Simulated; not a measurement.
# Te2Au: the effect of Hubbard term

Crystal: Te2Au.

```
Au Te
1.0
     3.59735   -2.20730    0.00000
     3.59735    2.20730    0.00000
    -0.00336    0.00000    5.07030
Au Te
1 2
Direct
  0.00000 0.00000 0.00000
  0.31065 0.31065 0.71167
  0.68935 0.68935 0.28833
```

Alike in all runs:

- Program: an electronic-structure code
- Task: projected density of states
- Functional: PBEsol
- Potentials or basis: built-in PAW
- Cutoff: 420 eV (not typed: the program's choice for these potentials)
- k mesh: 7 × 7 × 5
- Occupations: fermi-dirac, width 0.05 eV
- Spin: no spin polarisation
- Hubbard projectors: ortho-atomic (the default)
- Double counting: fll (the default)

One run gave: pressure -2.4 GPa; largest force 0.13 eV/Å. Which Hubbard term did it use?
A. Au d U = 6 eV
B. Au d U = 2 eV
C. Au d U = 4 eV
D. none
E. Au d U = 5 eV

D.

```csv
Hubbard term,pressure (GPa),largest force (eV/Å)
none,-2.4,0.13
Au d U = 1 eV,-2.2,0.16
Au d U = 2 eV,-2.0,0.20
Au d U = 3 eV,-1.8,0.25
Au d U = 4 eV,-1.5,0.30
Au d U = 5 eV,-1.3,0.35
Au d U = 6 eV,-1.0,0.41
Au d U = 8 eV,-0.5,0.51
```

Caveats: the PAW data sets come from PBE, with cores solved anew for the run's functional, which leaves a small shift of forces and pressure; the density of states is complete only up to the lowest level of the last band computed; U without spin polarisation on a metal has little footing (some runs); the U is typed as a test and isn't derived for this compound (some runs).

Cost: 8 timed runs behind this (inputs of 3 atoms) took 16 to 21 s of wall time each (median 20 s), on 2 threads of Arm Neoverse V2. Launch command: `dft run input.yaml --threads 2 --pin off --max-ram 5632MiB --backend cpu --events-out ev --progress --plain --runs-dir out`. The hosts were shared with other jobs. The program was a development build.
